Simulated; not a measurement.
HgS (started from an entry of an open crystallographic database): a single-point calculation in a PAW code (PBE). The cell was relaxed with r2SCAN and then strained (isotropic +2.49 % on every length), with the atoms relaxed again with r2SCAN; k points keep the names of the unstrained zone.

```yaml
crystal:
  lattice:
    - [0.0, 3.0390202985, 3.0390202985]
    - [3.0390202985, 0.0, 3.0390202985]
    - [3.0390202985, 3.0390202985, 0.0]
  atoms:
    - { symbol: Hg, position: [0.0, 0.0, 0.0] }
    - { symbol: S, position: [0.25, 0.25, 0.25] }
kpoints:
  mp_grid: { grid: [8, 8, 8] }
  band_path:
    path:
      - [0.0, 0.0, 0.0]
      - [-0.5, -0.5, 0.0]
      - [-0.375, -0.375, 0.25]
      - [-0.375, 0.0, 0.375]
      - [0.0, 0.0, 0.5]
      - [-0.5, -0.25, 0.25]
    npoints: 1
hamiltonian:
  xc: pbe
scf:
  occupations: { method: fermi_dirac, width: 0.02 }
  n_extra_bands: 4
output:
  forces: true
  stress: true
  eigenvalues: true
```

Some lines of the output have been replaced by numbered gaps.
```
scf.n_extra_bands = 4 over 13 filled bands (N_el = 26.0): the run solves 17 bands
Functional definition: PBE
Crystal: 2 atoms, lattice volume = 56.135 Å³
Basis set: ecut = 420 eV, 1067 PW (Γ)
[1]
SCF 1 converged in 6 iterations: F = -14715.795296 eV  dr2 = 5.04e-10
Free energy (F): -14715.795296 eV
Internal energy: -14715.795136 eV  (E = F + TS)
E sigma→0 (E₀):  -14715.795216 eV
Entropy (-TS):   -0.000160 eV (-0.080 meV/atom)
[2]
--- Stress (GPa, compression-positive) ---
[3]
--- Band table (eV; the first three rows and the last of 29) ---
[4]
```

The rows of the band table are 0: (0, 0, 0) = Γ, 1: (0, 0, 1/8), 2: (0, 0, 1/4), 28: (1/4, -1/2, -1/4) = W.

Problem. What stood in the gaps? They hold the stress, the Fermi energy and the band table, the symmetry found.

Solution.
```
[1]
Symmetry: 24 space group operations
Space group: F-43m (ITA 216)
[2]
Fermi energy:    6.581373 eV
[3]
       -1.939673       0.000000       0.000000
        0.000000      -1.939673       0.000000
        0.000000       0.000000      -1.939673
  P = ⅓ Tr σ = -1.9397 GPa (-19.397 kbar)
[4]
  k-point 0: bands = […, 0.1214, 0.8159, 0.8159, 5.9765, 6.5669, 6.5669, 6.5669, 12.7200, 12.7200, 12.7200]
  k-point 1: bands = […, 0.1538, 0.8143, 0.8143, 5.0883, 6.4463, 6.4463, 7.2673, 12.3135, 12.8960, 12.8960]
  k-point 2: bands = […, 0.3033, 0.8213, 0.8213, 3.8391, 6.1672, 6.1672, 7.8739, 12.1848, 13.2201, 13.2201]
  k-point 28: bands = […, 0.7613, 0.7708, 1.3856, 2.0268, 4.3344, 4.6345, 10.0461, 11.9549, 13.2137, 14.5469]
```
The trailing digits, and the zero of the energies, depend on the potentials and thresholds.

PBE gives a gap of zero: filled and empty bands touch at Γ. The mean pressure is -1.94 GPa (compression positive), so PBE would shrink the cell's volume.

Command: `dft run input.yaml --threads 4 --pin off --max-ram 5529MiB --backend cpu --events-out ev --progress --plain --runs-dir out`. Wall time 1 s on 4 threads of Intel(R) Xeon(R) Platinum 8375C CPU @ 2.90GHz (Ice Lake) (shared host), load about 0.5 per core; peak host memory 0.39 GiB.

The values are computed, spin-unpolarised, and not measurements.

No spin-orbit coupling is included; it can move band edges with weight on the heavy atoms by tenths of an eV.
